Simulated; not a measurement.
# Cr5Te8: a trial structure relaxed, part 3 of 3

Aim: relax Cr5Te8 from this start, structure listed in a database for this formula (C2/m, No. 12), and see where it ends.

DFT PBE, scalar-relativistic, plane waves, PAW. Earlier steps stand in the parts before.

## (4) A run with other settings

input.yaml reads:

```yaml
crystal:
  lattice:
    - [6.1340612092, -3.9479482292, 0.0019125136]
    - [6.1340612092, 3.9479482292, 0.0019125136]
    - [-6.0470208657, 0.0, 6.8248689909]
  atoms:
    - { symbol: Cr, position: [0.7320532431, 0.2679467569, 0.5], spin: 2.0 }
    - { symbol: Cr, position: [0.2679467569, 0.7320532431, 0.5], spin: 3.23 }
    - { symbol: Cr, position: [0.2652220837, 0.2652220837, 0.0109527889], spin: 3.25 }
    - { symbol: Cr, position: [0.7347779163, 0.7347779163, 0.9890472111], spin: 3.25 }
    - { symbol: Cr, position: [0.0, 0.0, 0.0], spin: 3.41 }
    - { symbol: Te, position: [0.5477925241, 0.5477925241, 0.3335267551], spin: -0.18 }
    - { symbol: Te, position: [0.4522074759, 0.4522074759, 0.6664732449], spin: -0.18 }
    - { symbol: Te, position: [0.9645999929, 0.457557697, 0.1694986278], spin: -0.17 }
    - { symbol: Te, position: [0.0354000071, 0.542442303, 0.8305013722], spin: -0.17 }
    - { symbol: Te, position: [0.542442303, 0.0354000071, 0.8305013722], spin: -0.17 }
    - { symbol: Te, position: [0.457557697, 0.9645999929, 0.1694986278], spin: -0.17 }
    - { symbol: Te, position: [0.0283092841, 0.0283092841, 0.3278985618], spin: -0.16 }
    - { symbol: Te, position: [0.9716907159, 0.9716907159, 0.6721014382], spin: -0.16 }
basis:
  ecutwfc: 420
kpoints:
  mp_grid: { grid: [6, 6, 6] }
hamiltonian:
  xc: pbe
scf:
  occupations: { method: gaussian, width: 0.1 }
  max_iter: 80
output:
  forces: true
  eigenvalues: true
  stress: true
```

On the command line:

```bash
> dft run input.yaml --threads 8 --pin off --max-ram 20480MiB --backend cpu --events-out ev --progress --plain --runs-dir out
```

Output:

```text
Error: inconsistent input (magnetization.spin_polarized): false but per-atom `spin:`, `per_species`, `initial_magnetization`, `magnetic_field`, or `spin_locking` is set
```

It took 0.04 s on 8 threads of Intel Xeon Platinum 8488C (Sapphire Rapids), shared host; peak memory 0.039 GiB.

## (5) What went wrong

The program refused the input before any cycle. It says: «inconsistent input (magnetization.spin_polarized): false but per-atom `spin:`, `per_species`, `initial_magnetization`, `magnetic_field`, or `spin_locking` is set»

Look at the input: magnetization.spin_polarized is missing. Starting moments are given, but spin polarisation is off.

Remedy: make the spin settings agree.

## (6) Results

The summary covers parts 1 to 3. Changes of volume or cell count from the first structure of part 1.

Formation energies count from the elements, computed with the same settings in runs not shown here.

```
                          quantity                                                                        value
               cell (conventional)  a = 12.268 Å, b = 7.896 Å, c = 9.118 Å, α = 90.00°, β = 131.52°, γ = 90.00°
                       space group                                                                C2/m (No. 12)
                            volume                                                                25.43 Å³/atom
                   gap on the mesh                                                                 none (metal)
formation energy from the elements                                                               -0.204 eV/atom
                    largest moment                                                                      3.07 μB
```

**Reading.** The space group stayed C2/m, and from the first guess the volume went from 25.89 to 25.43 Å³/atom. With -0.20 eV/atom it lies under the elements, which doesn't yet make it stable against other compounds of them. Spin-orbit coupling is left out for Te.
